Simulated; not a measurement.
Write the native input for the program that does the following.

```yaml
Task: density of states
Functional: PBEsol
Potentials_or_basis: all-electron LAPW, scalar-relativistic
Cutoff: 213 eV (chosen from the basis error)
Basis_error_allowed: 0.002 eV/atom
k_mesh: 8 × 8 × 5
Occupations: fermi-dirac, width 0.05 eV
Spin: no spin polarisation
Hubbard_terms: Zr d U = 2 eV
```

Crystal: ZrSeS.

```
CELL_PARAMETERS angstrom
3.75002 0.00000 0.00000
-1.87501 3.24762 0.00000
0.00000 0.00000 6.23482
ATOMIC_POSITIONS crystal
Zr 0.00000 0.00000 0.01251
Se 0.66667 0.33333 0.75338
S 0.33333 0.66667 0.23411
```

The cell comes from a database or a generator and needn't be the stable form of this composition.

The input as run:

input.yaml

```yaml
crystal:
  lattice:
    - [3.7500238339, 0.0, 0.0]
    - [-1.8750119169, 3.2476159049, 0.0]
    - [0.0, 0.0, 6.2348208942]
  atoms:
    - { symbol: Zr, position: [0.0, 0.0, 0.01250955] }
    - { symbol: Se, position: [0.6666666667, 0.3333333333, 0.75337843] }
    - { symbol: S, position: [0.3333333333, 0.6666666667, 0.23411203] }
kpoints:
  mp_grid: { grid: [8, 8, 5] }
scf:
  occupations: { method: fermi_dirac, width: 0.05 }
hamiltonian:
  xc: pbesol
  pseudopotentials: { kind: all_electron, lapw: { basis_error: 0.002 } }
  hubbard:
    sites: [{ species: Zr, l: d, u_eff: 2 }]
    double_counting: fll
    projectors: ortho-atomic
output:
  forces: true
  stress: true
  eigenvalues: true
  dos: { projected: false, de: 0.1, e_range: [-10, 8] }
  hubbard: {}
```

Potentials or basis: all-electron LAPW, scalar-relativistic.

Launch:

```console
$ dft run input.yaml --threads 2 --pin off --max-ram 8192MiB --backend cpu --events-out ev --progress --plain --runs-dir out
```

Results of the run:

| Property | Result |
| --- | --- |
| Pressure | -0.8 GPa |
| Largest force | 0.038 eV/Å |
| Band gap on the k mesh | 0.93 eV, indirect (least direct gap 1.52 eV) |

Caveat: U is the effective U less J, on atomic orbitals that reach past the spheres; an odd mesh through Γ misses points on the zone boundary, where band edges often lie; this functional lacks dispersion, which binds the layers, so the pressure and a relaxed spacing across them are unreliable.

It took 28 s on 2 threads of Intel(R) Xeon(R) Platinum 8259CL CPU @ 2.50GHz (Skylake/Cascade Lake), on a shared host, peak memory 0.46 GiB.
